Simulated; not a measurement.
# CsH (Pm-3m): equation of state

Aim: energy against volume of CsH in PBE, for its equilibrium volume and stiffness.

Everything below comes from runs of the program. Logs are shortened: lines on timing, memory, paths and dates and some standing lists are left out, and cuts for length are marked.

## 1. The crystal as given

Symmetry: Pm-3m, No. 221, cubic system. The conventional cell has a = 3.818 Å, b = 3.818 Å, c = 3.818 Å, α = 90.00°, β = 90.00°, γ = 90.00°. Cs (site symmetry m-3m) is surrounded by 8 H at 3.31 Å. H (site symmetry m-3m) has 8 Cs at 3.31 Å as nearest neighbours.

The cell comes from a database or a generator and needn't be the stable form of this composition.

## 2. Single point, PBE, 26.17 Å³/atom (volume scaled by 0.94)

The input, input.yaml:

```yaml
crystal:
  lattice:
    - [3.7404599632, 0.0, 0.0]
    - [0.0, 3.7404599632, 0.0]
    - [0.0, 0.0, 3.7404599632]
  atoms:
    - { symbol: Cs, position: [0.0, 0.0, 0.0] }
    - { symbol: H, position: [0.5, 0.5, 0.5] }
hamiltonian:
  xc: pbe
  pseudopotentials: { kind: paw }
kpoints:
  mp_grid: { grid: [7, 7, 7] }
scf:
  occupations: { method: fermi_dirac, width: 0.05 }
output:
  forces: true
  stress: true
  eigenvalues: true
```

Potentials or basis: built-in PAW.

On the command line:

```console
dft run input.yaml --threads 1 --pin off --max-ram 2560MiB --backend cpu --events-out ev --progress --plain --runs-dir out
```

The program printed:

```text
Warning: RAYON_NUM_THREADS=1 ignored (pool sized by the plan → 1); use --threads N
Engine: dft, aarch64-unknown-linux-gnu
Pseudopotentials: kind: paw
Pseudopotential: Cs, paw, valence charge 9, recommended cutoff 420 eV (normal), Cs.paw
Pseudopotential: H, paw, valence charge 1, recommended cutoff 420 eV (normal), H.paw
Functional definition: PBE
  parameter kappa = 0.804
  parameter beta = 0.06672455060314922
  exchange = pbe_x(kappa = kappa, mu = beta*pi^2/3)
  correlation = pbe_c(beta = beta)
Crystal: 2 atoms, lattice volume = 52.333 Å³
Basis set: ecut = 420 eV, 1021 PW (Γ), exchange–correlation on 54×54×54 points (8 copies of the dense FFT grid, shifted against one another)
Bands: 9, of which v1, the nominal top of the filled ones, is band 5 counted from 1 (4 counted from 0)
Symmetry: 48 space group operations
Space group: Pm-3m (ITA 221), of the structure as read, at distance tolerance 3.7e-5 Å
k-points: 20 of 343
Non-local potential: Cs, projectors of the file, l = 0: 3, l = 1: 2, l = 2: 2, l = 3: 2
Non-local potential: H, projectors of the file, l = 0: 2, l = 1: 1
PAW form: soft (Blöchl's): semilocal exchange-correlation on the pseudo side does not see the compensation charge
PAW one-centre angular grid: Cs, 194 points (default); XC on 64 Gauss nodes
PAW one-centre angular grid: H, 110 points (default); XC on 64 Gauss nodes
Initial density: superposition of atomic densities (neutral atoms: chi_scale 0, normalization atom), corrected by the library's trained network
Initial wavefunctions: pseudopotential atomic-orbital guess
Functional: x = pbe(κ = 0.804, μ = 0.2195149727645171), c = pbe(β = 0.06672455060314922)
SCF iter   1: F=—  HF=-5686.836740 eV  |F-HF|=—  |Δ(HF+E_count)|=         —  Δρ=1.28e-3  dr2=1.98e-3  ethr=1.77e-3  ⟨swp⟩=6.5  Hψ=1528  notcnv=0
preconditioner: auto → none  [insulator: Δε(μ)=3.159 eV  Ē_g=11.937 eV  σ=0.050 eV  W_gap=1.00  n_scr=6 (ndim 8)  ℏωp=14.5 eV  f_vac=0.000  D(μ)=0.00/eV (n_scr^D=0)  ε∞_Penn≈2.5]
SCF iter   2: F=—  HF=-5686.836894 eV  |F-HF|=—  |Δ(HF+E_count)|=   1.54e-4  Δρ=6.76e-4  dr2=2.19e-4  ethr=1.98e-5  ⟨swp⟩=2.6  Hψ=435  notcnv=0
SCF iter   3: F=—  HF=-5686.836961 eV  |F-HF|=—  |Δ(HF+E_count)|=   6.69e-5  Δρ=3.27e-4  dr2=4.98e-5  ethr=2.19e-6  ⟨swp⟩=1.7  Hψ=236  notcnv=0
SCF iter   4: F=—  HF=-5686.837029 eV  |F-HF|=—  |Δ(HF+E_count)|=   6.85e-5  Δρ=2.36e-5  dr2=4.34e-7  ethr=4.98e-7  ⟨swp⟩=3.0  Hψ=280  notcnv=0
iter 5 did not close the SCF: its close was put off for the readings that it lacked (scf_convergence_deferred on its scf_iter line)
SCF iter   5: F=-5686.837029 eV  HF=-5686.837029 eV  |F-HF|=5.34e-9  |Δ(HF+E_count)|=   5.16e-9  Δρ=6.12e-6  dr2=2.50e-8  ethr=4.34e-9  ⟨swp⟩=2.1  Hψ=266  notcnv=0
SCF iter   6: F=-5686.837029 eV  HF=-5686.837029 eV  |F-HF|=4.13e-10  |Δ(HF+E_count)|=  9.55e-10  Δρ=9.02e-7  dr2=2.44e-10  ethr=2.50e-10  ⟨swp⟩=2.5  Hψ=610  notcnv=0
SCF 1 converged in 6 iterations: F = -5686.837029 eV  dr2 = 2.44e-10
SCF converged after 6 iterations
Free energy (F): -5686.837029 eV
Harris-Foulkes:  -5686.837029 eV  (|F-HF|=4.13e-10)
Internal energy: -5686.837029 eV  (E = F + TS)
E sigma→0 (E₀):  -5686.837029 eV
Fermi energy:    6.162103 eV
--- Per-component energies (eV) ---
  E_band       = -46.253006
  E_kinetic    = 156.083319
  E_local      = -221.789242  (includes V_loc(G=0)·N_el)
  E_nonlocal   = 31.411092
  E_hartree    = 74.043461
  E_xc         = -183.845924
  E_vxc        = -138.825709  (∫ρ·V_xc dr)
  E_paw        = -5067.121357  (= ΣΔE_a)
  E_vpaw       = -21.218272  (= ΣTr[D̂ρ^β])
  E_aug_tail   = -0.001061  (compensation charges beyond the density's cutoff)
  E_ewald      = -475.617317
  E_smearing   = -0.000000  (= −TS)
  E_closure    = 0.000000  (closes the sum)
  Σ components = -5686.837029   (vs F -5686.837029, Δ=0.00e0)
--- Forces (eV/Å), atoms counted from 1 ---
  atom   1  Cs    -0.00000000     0.00000000     0.00000000
  atom   2  H      0.00000000     0.00000000    -0.00000000
  max |Σ_I F_I| component: 2.61e-30 eV/Å
--- Stress (GPa, compression-positive) ---
        1.300124       0.000000       0.000000
        0.000000       1.300124      -0.000000
        0.000000       0.000000       1.300124
  P = ⅓ Tr σ = 1.3001 GPa (13.001 kbar)
--- Band table (eV; the first three rows and the last of 20) ---
  k-point 0: bands = ["-16.9048", "-2.8634", "-2.8634", "-2.8634", "2.8588", "8.2336", "8.2336", "12.5305", "14.7133"]
  k-point 1: bands = ["-16.8699", "-3.2626", "-2.8301", "-2.8301", "3.1902", "8.3591", "8.6639", "11.9192", "13.2399"]
  k-point 2: bands = ["-16.7895", "-4.0192", "-2.7535", "-2.7535", "3.8955", "8.6564", "8.6835", "11.9291", "11.9291"]
  k-point 19: bands = ["-16.3840", "-3.9504", "-3.9343", "-3.9343", "4.5656", "7.7681", "7.7681", "8.3039", "15.1686"]
```

It took 0.81 s on 1 thread of Arm Neoverse V2, shared host; peak memory 0.27 GiB.

Results:

- Free energy: -5686.8370 eV
- Pressure: 1.3 GPa
- Band gap on the k mesh: 3.20 eV, direct

Caveat: odd divisions of the mesh miss points on the zone boundary, where band edges often lie, so the gap on the mesh can be too wide; spin-orbit coupling is left out, which moves the levels of the heavy elements.

## 3. Single point, PBE, 26.72 Å³/atom (volume scaled by 0.96)

input.yaml: that of step 2 with these lines changed.

```diff
@@ -2,5 +2,5 @@
   lattice:
-    - [3.7404599632, 0.0, 0.0]
-    - [0.0, 3.7404599632, 0.0]
-    - [0.0, 0.0, 3.7404599632]
+    - [3.7668020984, 0.0, 0.0]
+    - [0.0, 3.7668020984, 0.0]
+    - [0.0, 0.0, 3.7668020984]
   atoms:
@@ -19 +19,5 @@
   eigenvalues: true
+  write_density: true
+  write_potential: true
+  elf: true
+  volumetric_format: npy
```

Potentials or basis: built-in PAW.

On the command line:

```console
dft run input.yaml --threads 1 --pin off --max-ram 2560MiB --backend cpu --events-out ev --progress --plain --runs-dir out
```

Wall time 1 s (1 thread of Arm Neoverse V2, shared host); peak memory 0.28 GiB.

Results (log left out):

- Free energy: -5686.8448 eV
- Pressure: 1.0 GPa
- Band gap on the k mesh: 3.19 eV, indirect (least direct gap 3.20 eV)

Caveat: odd divisions of the mesh miss points on the zone boundary, where band edges often lie, so the gap on the mesh can be too wide; spin-orbit coupling is left out, which moves the levels of the heavy elements.

## 4. Single point, PBE, 27.28 Å³/atom (volume scaled by 0.98)

The input, input.yaml:

```yaml
crystal:
  lattice:
    - [3.7927808649, 0.0, 0.0]
    - [0.0, 3.7927808649, 0.0]
    - [0.0, 0.0, 3.7927808649]
  atoms:
    - { symbol: Cs, position: [0.0, 0.0, 0.0] }
    - { symbol: H, position: [0.5, 0.5, 0.5] }
hamiltonian:
  xc: pbe
  pseudopotentials: { kind: paw }
kpoints:
  mp_grid: { grid: [7, 7, 7] }
scf:
  occupations: { method: fermi_dirac, width: 0.05 }
output:
  forces: true
  stress: true
  eigenvalues: true
```

On the command line:

```console
dft run input.yaml --threads 1 --pin off --max-ram 2560MiB --backend cpu --events-out ev --progress --plain --runs-dir out
```

It took 0.83 s on 1 thread of Arm Neoverse V2, shared host; peak memory 0.27 GiB.

It converged, with:

```yaml
Free_energy: -5686.8503 eV
Pressure: 0.6 GPa
Band_gap_on_the_k_mesh: 3.13 eV, indirect (least direct gap 3.20 eV)
```

Caveat: odd divisions of the mesh miss points on the zone boundary, where band edges often lie, so the gap on the mesh can be too wide; spin-orbit coupling is left out, which moves the levels of the heavy elements.

## 5. Single point, PBE, 27.84 Å³/atom

input.yaml: that of step 4 with these lines changed.

```diff
@@ -2,5 +2,5 @@
   lattice:
-    - [3.7927808649, 0.0, 0.0]
-    - [0.0, 3.7927808649, 0.0]
-    - [0.0, 0.0, 3.7927808649]
+    - [3.81840854, 0.0, 0.0]
+    - [0.0, 3.81840854, 0.0]
+    - [0.0, 0.0, 3.81840854]
   atoms:
```

On the command line:

```console
dft run input.yaml --threads 1 --pin off --max-ram 2560MiB --backend cpu --events-out ev --progress --plain --runs-dir out
```

Wall time 0.83 s (1 thread of Arm Neoverse V2, shared host); peak memory 0.28 GiB.

The run converged. Its results:

```yaml
Free_energy: -5686.8538 eV
Pressure: 0.4 GPa
Band_gap_on_the_k_mesh: 3.07 eV, indirect (least direct gap 3.18 eV)
```

Caveat: odd divisions of the mesh miss points on the zone boundary, where band edges often lie, so the gap on the mesh can be too wide; spin-orbit coupling is left out, which moves the levels of the heavy elements.

## 6. Single point, PBE, 28.39 Å³/atom (volume scaled by 1.02)

input.yaml: that of step 5 with these lines changed.

```diff
@@ -2,5 +2,5 @@
   lattice:
-    - [3.81840854, 0.0, 0.0]
-    - [0.0, 3.81840854, 0.0]
-    - [0.0, 0.0, 3.81840854]
+    - [3.8436967507, 0.0, 0.0]
+    - [0.0, 3.8436967507, 0.0]
+    - [0.0, 0.0, 3.8436967507]
   atoms:
@@ -19 +19,5 @@
   eigenvalues: true
+  write_density: true
+  write_potential: true
+  elf: true
+  volumetric_format: npy
```

Potentials or basis: built-in PAW.

On the command line:

```console
dft run input.yaml --threads 1 --pin off --max-ram 2560MiB --backend cpu --events-out ev --progress --plain --runs-dir out
```

It took 1 s on 1 thread of Arm Neoverse V2, shared host; peak memory 0.28 GiB.

It converged, with:

* Free energy: -5686.8554 eV
* Pressure: 0.1 GPa
* Band gap on the k mesh: 3.02 eV, indirect (least direct gap 3.16 eV)

Caveat: odd divisions of the mesh miss points on the zone boundary, where band edges often lie, so the gap on the mesh can be too wide; spin-orbit coupling is left out, which moves the levels of the heavy elements.

## 7. Single point, PBE, 28.95 Å³/atom (volume scaled by 1.04)

input.yaml: that of step 6 with these lines changed.

```diff
@@ -2,5 +2,5 @@
   lattice:
-    - [3.8436967507, 0.0, 0.0]
-    - [0.0, 3.8436967507, 0.0]
-    - [0.0, 0.0, 3.8436967507]
+    - [3.8686565199, 0.0, 0.0]
+    - [0.0, 3.8686565199, 0.0]
+    - [0.0, 0.0, 3.8686565199]
   atoms:
```

On the command line:

```console
dft run input.yaml --threads 1 --pin off --max-ram 2560MiB --backend cpu --events-out ev --progress --plain --runs-dir out
```

It took 1.1 s on 1 thread of Arm Neoverse V2, shared host; peak memory 0.28 GiB.

The run converged. Its results:

```yaml
Free_energy: -5686.8553 eV
Pressure: -0.1 GPa
Band_gap_on_the_k_mesh: 2.97 eV, indirect (least direct gap 3.13 eV)
```

Caveat: odd divisions of the mesh miss points on the zone boundary, where band edges often lie, so the gap on the mesh can be too wide; spin-orbit coupling is left out, which moves the levels of the heavy elements.

## 8. Single point, PBE, 29.51 Å³/atom (volume scaled by 1.06)

The input, input.yaml:

```yaml
crystal:
  lattice:
    - [3.8932983086, 0.0, 0.0]
    - [0.0, 3.8932983086, 0.0]
    - [0.0, 0.0, 3.8932983086]
  atoms:
    - { symbol: Cs, position: [0.0, 0.0, 0.0] }
    - { symbol: H, position: [0.5, 0.5, 0.5] }
hamiltonian:
  xc: pbe
  pseudopotentials: { kind: paw }
kpoints:
  mp_grid: { grid: [7, 7, 7] }
scf:
  occupations: { method: fermi_dirac, width: 0.05 }
output:
  forces: true
  stress: true
  eigenvalues: true
```

On the command line:

```console
dft run input.yaml --threads 1 --pin off --max-ram 2560MiB --backend cpu --events-out ev --progress --plain --runs-dir out
```

Run time: 0.86 s. Hardware: 1 thread of Arm Neoverse V2, shared host; peak memory 0.28 GiB.

It converged, with:

- Free energy: -5686.8537 eV
- Pressure: -0.3 GPa
- Band gap on the k mesh: 2.92 eV, indirect (least direct gap 3.11 eV)

Caveat: odd divisions of the mesh miss points on the zone boundary, where band edges often lie, so the gap on the mesh can be too wide; spin-orbit coupling is left out, which moves the levels of the heavy elements.

## 9. Equation of state, PBE

Potentials or basis: built-in PAW.

No new run: the results of the series are fitted here.

Results:

* Equilibrium volume: 28.65 Å³/atom
* Bulk modulus: 11.7 GPa
* Pressure derivative of the bulk modulus: 4.4

Energy against volume, from the lowest point:
```tsv
volume (Å³/atom)	energy (meV/atom)
26.166	9.17
26.723	5.28
27.280	2.53
27.837	0.80
28.393	0.00
28.950	0.04
29.507	0.81
```
